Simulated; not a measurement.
## Li₂GeF₆ — Ge-73 NMR of the central transition

Cell: a Materials Project structure (computed, not necessarily an observed phase), atoms as given.

Space group P4_2/mnm (No. 136); a = 4.5379, c = 8.7233 Å.

| site | Wyckoff | site symmetry | x | y | z |
| --- | --- | --- | --- | --- | --- |
| Li | 4e | 2.mm | 0.0000 | 0.0000 | 0.3379 |
| Ge | 2a | m.mm | 0.0000 | 0.0000 | 0.0000 |
| F7 | 4f | m.2m | 0.2176 | 0.7824 | 0.5000 |
| F8 | 8j | ..m | 0.6917 | 0.6917 | 0.6520 |

One atom of each set is listed.

The numbers come from a DFT calculation (r2SCAN, plane waves and PAW, scalar-relativistic, 500 eV cutoff, Γ-centred 5×5×3 k-points, Fermi–Dirac smearing 0.02 eV).

Ge-73 has I = 9/2 and Q = -196.0 mb (Pyykkö 2018); at 16.4 T its Larmor frequency is ν₀ = 24.4 MHz. Only the quadrupole interaction is simulated: positions count from each site's isotropic chemical shift, and shift anisotropy, dipolar and J coupling are left out.

**Question.** Simulate the second-order pattern (static powder, Gaussian broadening 0.3 kHz) of site Ge (6 F at 1.81 Å).

**Answer.** The calculation gives C_Q = 6.45 MHz and η = 0.29, so ν_Q = 0.269 MHz and the centre of gravity lies at -99.5 ppm (-2.43 kHz).

```csv
offset (kHz),height
-11.15,0
-10.58,1
-10.02,33
-9.46,45
-8.90,48
-8.33,50
-7.77,54
-7.21,59
-6.64,65
-6.08,78
-5.52,98
-4.96,75
-4.39,65
-3.83,60
-3.27,56
-2.70,54
-2.14,53
-1.58,52
-1.02,52
-0.45,52
0.11,47
0.67,41
1.23,44
1.80,48
2.36,54
2.92,66
3.49,100
4.05,65
4.61,48
5.17,33
5.74,1
6.30,0
```

Timing: the run behind this (18 atoms in its input) took 36 s of wall time on one thread of Intel Xeon Platinum 8259CL (Skylake/Cascade Lake), with a peak memory of 0.93 GiB. Command: `dft run input.yaml --threads 1 --pin off --max-ram 2560MiB --backend cpu --events-out ev --progress --plain --runs-dir out`. The host was shared, and the program was a development build.
